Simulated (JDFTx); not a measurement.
NbB2:

```xyz
3
Lattice="3.0860 0.0000 0.0000 -1.5430 2.6726 0.0000 0.0000 0.0000 3.3060" Properties=species:S:1:pos:R:3 pbc="T T T"
Nb    0.0000    0.0000    0.0000
B     1.5430    0.8909    1.6530
B     0.0000    1.7817    1.6530
```

```yaml
Program: JDFTx 1.7.0 (patched build)
Task: relaxation of cell and atoms
Functional: RPBE
Potentials_or_basis: PseudoDojo-SR-PBE-0.5-standard
Cutoff: 1116 eV
Density_cutoff: 8925 eV
k_mesh: 10 × 10 × 8
Occupations: fermi-dirac, width 0.05 eV
Spin: no spin polarisation
```

At the start: pressure 8.6 GPa; volume 9.09 Å³/atom.

**Question.** How do energy, volume and symmetry change on relaxing?

**Answer.** Over 8 steps the energy falls by 6.9 meV/atom and the volume is 9.35 Å³/atom (+2.9 %); space group P6/mmm (No. 191, to 0.05 Å).

Step by step:
| step | energy change (eV) | largest force (eV/Å) | pressure (GPa) | volume (Å³) |
| --- | --- | --- | --- | --- |
| 1 | 0.0000 | 0.0000 | 8.56 | 27.27 |
| 2 | -0.0066 | 0.0000 | 7.00 | 27.40 |
| 3 | -0.0206 | 0.0000 | 0.40 | 28.02 |
| 4 | -0.0207 | 0.0000 | 0.05 | 28.05 |
| 5 | -0.0208 | 0.0000 | 0.02 | 28.06 |
| 6 | -0.0208 | 0.0000 | 0.02 | 28.06 |
| 7 | -0.0208 | 0.0000 | -0.04 | 28.07 |
| 8 | -0.0208 | 0.0000 | 0.01 | 28.06 |

Final structure:
```yaml
crystal:
  lattice:
    - [3.11183, 0.00000, 0.00000]
    - [-1.55591, 2.69492, 0.00000]
    - [0.00000, 0.00000, 3.34657]
  atoms:
    - { symbol: Nb, position: [0.00000, 0.00000, 0.00000] }
    - { symbol: B, position: [0.66667, 0.33333, 0.50000] }
    - { symbol: B, position: [0.33333, 0.66667, 0.50000] }
```

Caveat: the potentials were made for another functional, which shifts forces and pressure.

Time and hardware: the RPBE cell relaxation behind this (3 atoms in its input) took 4.7 min of wall time on one thread of Intel Xeon Platinum 8488C (Sapphire Rapids). The command was `jdftx -c 1 -i NbB2.in -o NbB2.out`. The host was shared with other jobs.
